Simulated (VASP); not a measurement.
Crystal: LaRu2.

```
CELL_PARAMETERS angstrom
0.00000 3.85500 3.85500
3.85500 0.00000 3.85500
3.85500 3.85500 0.00000
ATOMIC_POSITIONS crystal
La 0.75000 0.75000 0.75000
La 0.50000 0.50000 0.50000
Ru 0.12500 0.62500 0.12500
Ru 0.12500 0.12500 0.62500
Ru 0.62500 0.12500 0.12500
Ru 0.12500 0.12500 0.12500
```

```yaml
Program: VASP 6.6.1
Task: relaxation of cell and atoms
Functional: PBEsol
Dispersion: D3
Potentials_or_basis: VASP PAW PBE potentials, release 64 (La, Ru_pv)
Cutoff: 600 eV
k_mesh: 6 × 6 × 6
Occupations: fermi-dirac, width 0.05 eV
Spin: no spin polarisation
```

At the start: pressure -10.7 GPa; volume 19.10 Å³/atom.

How do energy, volume and symmetry change on relaxing?

Over 4 steps the energy falls by 50.0 meV/atom and the volume is 17.71 Å³/atom (-7.3 %); space group Fd-3m (No. 227, to 0.05 Å).

The path:
| step | energy change (eV) | largest force (eV/Å) | pressure (GPa) | volume (Å³) |
| --- | --- | --- | --- | --- |
| 1 | 0.0000 | 0.0000 | -10.70 | 114.58 |
| 2 | 0.5041 | 0.0000 | 24.84 | 94.70 |
| 3 | -0.2996 | 0.0000 | -0.40 | 106.46 |
| 4 | -0.2999 | 0.0000 | -0.06 | 106.25 |

Final structure:
```
La Ru
1.0
     0.00000    3.75921    3.75921
     3.75921    0.00000    3.75921
     3.75921    3.75921    0.00000
La Ru
2 4
Direct
  0.75000 0.75000 0.75000
  0.50000 0.50000 0.50000
  0.12500 0.62500 0.12500
  0.12500 0.12500 0.62500
  0.62500 0.12500 0.12500
  0.12500 0.12500 0.12500
```

Caveat: the PAW data sets were made with another functional, which shifts forces and pressure a little; pairwise dispersion overbinds metals, which lowers pressure and volume.

Run time: the PBEsol+D3 cell relaxation behind this (6 atoms in its input) took 7.5 min of wall time on one MPI rank of AMD EPYC 9R45 (Zen 5). Launch command: `mpirun -np 1 vasp_std > vasp.out`. The host was shared, so the time is rough.
